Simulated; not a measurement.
WS2 as a 2H monolayer, relaxed with r2SCAN. In-plane lattice: a = 3.180 Å, b = 3.180 Å, γ = 120.0°; thickness between the outer nuclei 3.12 Å. W has 6 S at 2.41 Å; S has 3 W at 2.41 Å.

```xyz
3
Lattice="3.1803 0.0000 0.0000 -1.5902 2.7542 0.0000 0.0000 0.0000 30.8326" Properties=species:S:1:pos:R:3 pbc="T T F"
W     0.0000    1.8362    9.0000
S     1.5902    0.9181   10.5596
S     1.5902    0.9181    7.4404
```
Periodic in the plane only; c spans the vacuum.

The questions ask for values computed with a PAW code on this geometry. Non-magnetic throughout.

Given (12×12×1 mesh): The LDA gap is direct at K: 1.79 eV.

(1) What does PBE give for the gap (12×12×1 mesh)?

(2) How does the gap change from LDA to PBE+SOC (12×12×1)?

(3) How does the gap change from LDA to r2SCAN (12×12×1)?

(4) Estimate the gap with PBE0 on 6×6×1.

(5) How do these values compare with experiment?

## Answers

(1) The PBE gap is direct at K: 1.81 eV. The gap differs by +0.02 eV from LDA's.

(2) PBE+SOC gives a direct gap of 1.55 eV at K. Spin-orbit coupling itself accounts for -0.26 eV. The gap differs by -0.24 eV from LDA's.

(3) The r2SCAN gap is indirect, 1.90 eV (Γ to K), below the direct gap of 1.93 eV at K. The gap differs by +0.11 eV from LDA's.

(4) With PBE0 the gap is 2.95 eV and direct, at K. The gap differs by +1.16 eV from LDA's.

(5)
Calculation and measurement side by side:
- Gap, measured 2.178 eV (excitonic), the middle of 17 reports from 1.95 to 2.73 eV: LDA 1.79 (-0.39), PBE 1.81 (-0.37), PBE+SOC 1.55 (-0.63), r2SCAN 1.90 (-0.28), PBE0 2.95 (+0.77) eV. Source: 2.178 ± 0.003 eV (quasiparticle gap of hBN-encapsulated monolayer without graphene, from the 1s exciton energy plus 1.2 times the 1s-2s separation (fit limit …; 300 K; reflectance contrast spectroscopy; monolayer; Not directly measured: 1s exciton energy plus approximate binding energy scaled from 1s-2s separation; hBN-encapsulated, so environmental screening lowers the gap; strain/doping scatter; “Tailoring the dielectric screening in WS2-graphene heterostructures”, 2022, arxiv:2212.00118).
- An end of the range of reports. Source: about 1.95 eV (optical gap, neutral A0 exciton peak from PL; photoluminescence, 532 nm excitation; monolayer; exciton emission line, not the quasiparticle gap; device on PEN, peak shifted by AlOx encapsulation and built-in strain; “Biaxial Tensile Strain Enhances Electron Mobility of Monolayer Transition Metal Dichalcogenides”, 2023, arxiv:2309.10939).
- An end of the range of reports. Source: 2.73 eV (quasiparticle gap from two-photon absorption; two-photon absorption; monolayer; literature value cited for comparison; gap derived from a two-photon absorption spectrum with excitonic effects; quoted in “Microscopic basis for the band engineering of Mo1−xWxS2-based heterojunction”, 2015, pmc:4595798).
Measured gaps include zero-point and thermal shifts, optical ones also the exciton binding, and spin-orbit coupling, which only the levels marked +SOC hold. Reports marked as nanostructured, strained, doped, implanted or mixed samples, and transport gaps, were set aside.

The meshes of the hybrids are coarse, so their gaps aren't converged to the digits shown.

Run times: 7 timed runs behind this (inputs of 3 atoms) took 6.9 s to 1.8 min of wall time each (median 33 s), on 4 threads of Arm Neoverse N1. For example: LDA single point, 6.9 s; PBE band structure, 8.2 s; r2SCAN single point, 16 s; r2SCAN relaxation, 41 s; PBE relaxation, 45 s; PBE0 single point, 1.8 min. Launch command: `dft run input.yaml --threads 4 --pin off --max-ram 7372MiB --backend cpu --events-out ev --progress --plain --runs-dir out`. Each time covers all that its run computed. The hosts were shared, so the times are rough. The program was a development build.
